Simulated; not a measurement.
System: ErB2Ir3 (parent space group No. 12, strained and rattled), 12 atoms in the cell.

All numbers below come from PBE, all-electron LAPW, scalar-relativistic with a first-order correction to Dirac's equation for the inner shells, point nucleus.

k-mesh 2×3×3 Γ-centred; Fermi–Dirac smearing of 0.15 eV; no spin polarisation; no spin–orbit coupling.

```yaml
crystal:
  lattice:
    - [0.16493, -0.00457, -6.02828]
    - [5.26743, 0.02993, -0.03354]
    - [2.60777, -4.49325, -0.02077]
  atoms:
    - { symbol: B, position: [0.15033, 0.75840, 0.39679] }
    - { symbol: B, position: [0.14181, 0.07137, 0.74478] }
    - { symbol: Ir, position: [0.40162, 0.93798, 0.55300] }
    - { symbol: Ir, position: [0.40045, 0.42951, 0.55954] }
    - { symbol: Ir, position: [0.41894, 0.92414, 0.05949] }
    - { symbol: Er, position: [0.14575, 0.44686, 0.06224] }
    - { symbol: B, position: [0.66178, 0.77855, 0.38840] }
    - { symbol: B, position: [0.65745, 0.06917, 0.72577] }
    - { symbol: Ir, position: [0.88943, 0.92151, 0.56241] }
    - { symbol: Ir, position: [0.88693, 0.41823, 0.56977] }
    - { symbol: Ir, position: [0.91780, 0.92494, 0.05876] }
    - { symbol: Er, position: [0.64693, 0.42751, 0.06090] }
```
Lattice in Å, positions in fractions of it.

Forces on the other atoms:

| atom | Fx (eV/Å) | Fy (eV/Å) | Fz (eV/Å) |
| --- | --- | --- | --- |
| B1 | -0.373 | -0.325 | -0.642 |
| B2 | 0.610 | 1.619 | -2.208 |
| Ir3 | -0.452 | 0.121 | 0.804 |
| Ir4 | 0.056 | -0.539 | -0.017 |
| Ir5 | 0.533 | 0.064 | 1.040 |
| Er6 | -1.095 | 0.014 | -0.499 |
| B8 | 1.700 | -0.604 | 1.386 |
| Ir9 | -0.336 | 0.700 | -2.209 |
| Ir10 | 0.464 | 0.729 | -0.744 |
| Ir11 | 0.298 | -1.726 | 1.717 |

Q: What forces (eV/Å) act on B7 and Er12, and what is the pressure?

A: B7: (-1.246, -0.059, 1.475); Er12: (-0.159, 0.007, -0.102). The pressure is 43.45 GPa.

The k-mesh is coarse, so these values belong to this mesh and can lie far from the converged ones. The open f shell is treated without spin here, so this is a model state and not the ground state.
